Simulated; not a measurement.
# Calculated gradients and hyperfine constants around a point defect for SiO2 with nitrogen replacing O

Defect: nitrogen replacing O, neutral cell, 54 atoms; a supercell of SiO2 (quartz type, P3_221) built from a measured structure from the Crystallography Open Database (COD), with the ions relaxed around the defect (PBE).

```cif
data_structure
_symmetry_space_group_name_H-M 'P 1'
_symmetry_Int_Tables_number 1
_cell_length_a 8.5154
_cell_length_b 8.5154
_cell_length_c 10.8168
_cell_angle_alpha 90.000
_cell_angle_beta 90.000
_cell_angle_gamma 120.000
_cell_volume 679.26
loop_
_atom_site_label
_atom_site_type_symbol
_atom_site_fract_x
_atom_site_fract_y
_atom_site_fract_z
_atom_site_occupancy
Si1 Si 0.15044 0.84098 0.33289 1
Si2 Si 0.15586 0.84503 0.83354 1
Si3 Si 0.48892 0.51167 0.33301 1
Si4 Si 0.48859 0.51248 0.83363 1
Si5 Si 0.82169 0.17777 0.33358 1
Si6 Si 0.82388 0.17561 0.83369 1
Si7 Si 0.15536 0.31100 0.16847 1
Si8 Si 0.15565 0.31062 0.66775 1
Si9 Si 0.48874 0.97870 0.16700 1
Si10 Si 0.49004 0.97802 0.66690 1
Si11 Si 0.81672 0.63674 0.16505 1
Si12 Si 0.82206 0.64474 0.66690 1
Si13 Si 0.35632 0.17902 0.00028 1
Si14 Si 0.36263 0.18419 0.50166 1
Si15 Si 0.68933 0.84454 0.00126 1
Si16 Si 0.68987 0.84507 0.49955 1
Si17 Si 0.02331 0.51025 0.99908 1
Si18 Si 0.02143 0.51017 0.50059 1
N19 N 0.21976 0.05484 0.38590 1
O20 O 0.22810 0.04599 0.89053 1
O21 O 0.56469 0.71451 0.38770 1
O22 O 0.56130 0.71349 0.89061 1
O23 O 0.89393 0.37884 0.39008 1
O24 O 0.89954 0.37872 0.88733 1
O25 O 0.28624 0.85161 0.22279 1
O26 O 0.28786 0.85058 0.72267 1
O27 O 0.61385 0.50975 0.21967 1
O28 O 0.62021 0.51723 0.72290 1
O29 O 0.95239 0.18228 0.22240 1
O30 O 0.95476 0.17754 0.72323 1
O31 O 0.48551 0.10698 0.05687 1
O32 O 0.49181 0.11185 0.55880 1
O33 O 0.81673 0.77038 0.05749 1
O34 O 0.81914 0.77359 0.55682 1
O35 O 0.15279 0.44076 0.05855 1
O36 O 0.14956 0.43703 0.55740 1
O37 O 0.22878 0.18397 0.11029 1
O38 O 0.23413 0.18564 0.61289 1
O39 O 0.56090 0.84948 0.11094 1
O40 O 0.55961 0.84760 0.60875 1
O41 O 0.88883 0.50913 0.10640 1
O42 O 0.89387 0.51530 0.61064 1
O43 O 0.28595 0.43889 0.27955 1
O44 O 0.28667 0.43988 0.77799 1
O45 O 0.61938 0.10491 0.27830 1
O46 O 0.62187 0.10181 0.77860 1
O47 O 0.94668 0.75702 0.27793 1
O48 O 0.95425 0.77192 0.77734 1
O49 O 0.49370 0.38572 0.44494 1
O50 O 0.48521 0.37975 0.94300 1
O51 O 0.81884 0.04677 0.44403 1
O52 O 0.82009 0.04576 0.94534 1
O53 O 0.15089 0.71129 0.44385 1
O54 O 0.15138 0.71258 0.94374 1
```

Atom numbers follow the list; atoms alike are taken as one site, whose name carries the number of the first.

The defect sits at fractional position (0.2198, 0.0548, 0.3859).

Computed with an electronic-structure code: DFT, PBE, plane waves and PAW, scalar-relativistic, collinear spin, 420 eV cutoff, Γ-centred 3×3×2 k-points, Fermi–Dirac smearing 0.01 eV. Start moments as typed (μB): 1 on each N, none on the rest.

C_Q = eQV_zz/h, which is 24.18 MHz for Q = 1 b and V_zz = 10²¹ V/m²; η = (V_xx − V_yy)/V_zz.

Moments used: Q(14N) = 20.44 mb; Q(17O) = -25.58 mb. A dash for C_Q marks nuclei without such a moment.

A_iso = (2μ₀/3) g_e μB g_N μN ρ_s(0)/(2S h), the Fermi-contact part, from the all-electron spin density at the nucleus; none is given for heavy atoms that carry spin.

The last gradient column comes from a run on the pure host: its own cell of 9 atoms at the same lattice, PBE, 6×6×5 k-points, ions relaxed with PBE. Small differences can come from the two k-meshes.

Question: What gradients do the nuclei at and around the defect feel?

Answer: The cell carries 1 unpaired electron (S = 1/2).

```csv
site,atoms alike,distance (Å),V_zz (10²¹ V/m²),η,C_Q (MHz),V_zz (η) in the pure host,m (μB),A_iso (MHz)
N,1,0.00,10.42,0.66,5.15,O 9.35 (0.25),0.51,17.7 (14N)
Si1,1,1.71,-1.87,0.24,–,0.67 (0.59),0.00,33.8 (29Si)
Si14,1,1.71,-1.48,0.74,–,0.67 (0.59),0.00,33.3 (29Si)
O38,1,2.67,8.82,0.14,-5.45,9.35 (0.25),0.03,-10.3 (17O)
O49,1,2.69,8.78,0.23,-5.43,9.35 (0.25),0.02,-0.8 (17O)
O47,1,2.70,9.20,0.30,-5.69,9.35 (0.25),0.01,-3.1 (17O)
O25,1,2.72,8.99,0.41,-5.56,9.35 (0.25),0.03,-1.0 (17O)
O53,1,2.75,8.99,0.16,-5.56,9.35 (0.25),0.01,-0.3 (17O)
O32,1,2.82,9.18,0.28,-5.68,9.35 (0.25),0.00,1.0 (17O)
Si6,1,6.27,0.72,0.65,–,0.67 (0.59),0.00,0.0 (29Si)
O22,1,7.23,9.35,0.25,-5.78,9.35 (0.25),0.00,-0.1 (17O)
```

The nearest sites are listed, then the nearest (where missing) and the farthest of each element: 11 of 54 sites, with |V_zz| up to 9.44 on the others.

Against the pure host, among the host's own atoms, the gradient tensor moves most on Si14 at 1.71 Å, by 1.67 along its most changed direction (V_zz from 0.67 to -1.48, now along another axis); on O22, the farthest listed (7.23 Å), it moves by 0.08. On Si1 and Si14 the largest value lies along another axis than in the host, so the two V_zz can't be compared directly.

The impurity has 2 Si at 1.71 Å, angle 133°.

The defect repeats with the cell of 54 atoms, so it feels its images. Si6 and O22 lie about as near to a second image as to the first, so V_zz and η there (zeros too) aren't those beside a lone defect. The centre was started off its lattice site, so that it could distort. Semilocal functionals spread defect spins too far and underestimate core polarisation.

The relaxation (6 steps) took 9 min of wall time (35 min of CPU time) and 4.2 GiB at its peak, on 4 threads of Arm Neoverse V2 (aarch64; 8 cores open to the job, memory cap 10.0 GiB, no GPU), a shared host with a load of 0.1 a core.
